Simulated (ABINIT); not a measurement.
The system is TiAu.

```xyz
2
Lattice="2.9865 0.0000 0.0000 -1.4932 2.5864 0.0000 0.0000 0.0000 4.5540" Properties=species:S:1:pos:R:3 pbc="T T T"
Au    0.0000    1.7242    2.2770
Ti    0.0000    0.0000    0.0000
```

Measurements of this composition are mostly on another form, of space group No. 51.

Base run:

* Program: ABINIT 10.8.3 (patched build)
* Functional: PBEsol
* Potentials or basis: JTH PAW PBE v2.0
* Cutoff: 544 eV
* k mesh: 10 × 10 × 6
* Occupations: fermi-dirac, width 0.05 eV
* Spin: no spin polarisation

Its results: band gap on the k mesh none (metal or under the smearing width); pressure -7.1 GPa.

The run is repeated on the same cell with these changes: spin from no spin polarisation to spin-orbit coupling, no magnetisation. What comes out?

Band gap on the k mesh none (metal or under the smearing width); pressure -7.9 GPa.

Caveats: the PAW data sets were made with another functional, which shifts forces and pressure a little; spin-orbit coupling is left out, which moves the levels of the heavy elements (some runs).

Wall times with 2 atoms in the input: PBEsol band structure, 88 s; PBEsol band structure with spin-orbit coupling, 7.2 min. They ran on one thread of Intel Xeon 6975P-C (Granite Rapids). Launch command: `abinit run.abi > log 2>&1`. Each time covers all that its run computed. The hosts were shared with other jobs, which can slow a run.
